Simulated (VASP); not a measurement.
Runs of VASP 6.6.1 on MgTe. Symmetry: P6_3/mmc, No. 194, hexagonal system. The conventional cell has a = 4.214 Å, b = 4.214 Å, c = 6.862 Å, α = 90.00°, β = 90.00°, γ = 120.00°. Around Mg (site symmetry -3m) lie 6 Te at 2.98 Å. Around Te (site symmetry -6m2) lie 6 Mg at 2.98 Å. The cell comes from a database or a generator and needn't be the stable form of this composition.

| task | cell | k mesh | cutoff (eV) | smearing | gap on the mesh (eV) | pressure (GPa) |
| --- | --- | --- | --- | --- | --- | --- |
| relaxation of cell and atoms | relaxed | 9 × 9 × 4 | 600 | gaussian 0.02 eV | 0.74 | 0.0 |
| single point | P6_3/mmc, 26.39 Å³/atom | 6 × 6 × 4 | 520 | gaussian 0.1 eV | (a) | -2.7 |
| single point | P6_3/mmc, 24.99 Å³/atom | 9 × 9 × 4 | 520 | gaussian 0.02 eV | 0.74 | -0.1 |
| single point | P6_3/mmc, 24.99 Å³/atom | 9 × 9 × 4 | 520 | gaussian 0.05 eV | 0.74 | -0.1 |

Alike in all rows: level LDA; potentials or basis VASP PAW LDA potentials, release 64 (Mg, Te); no spin polarisation.

**Question.** Fill in the values left out.

**Answer.** (a) 0.73.

Caveats: spin-orbit coupling is left out, which moves the levels of the heavy elements; an odd mesh through Γ misses points on the zone boundary, where band edges often lie (some runs).

A k mesh can miss the band edges, and the runs leave out spin-orbit coupling on Te.

Wall-clock times with 4 atoms in the input: LDA single point (3 runs), 16 to 30 s each; LDA cell relaxation, 1.7 min. They ran on one MPI rank of AMD EPYC 9R45 (Zen 5). Launch command: `mpirun -np 1 vasp_std > vasp.out`. The times give a sense of scale, and aren't a controlled comparison. The hosts were shared with other jobs.
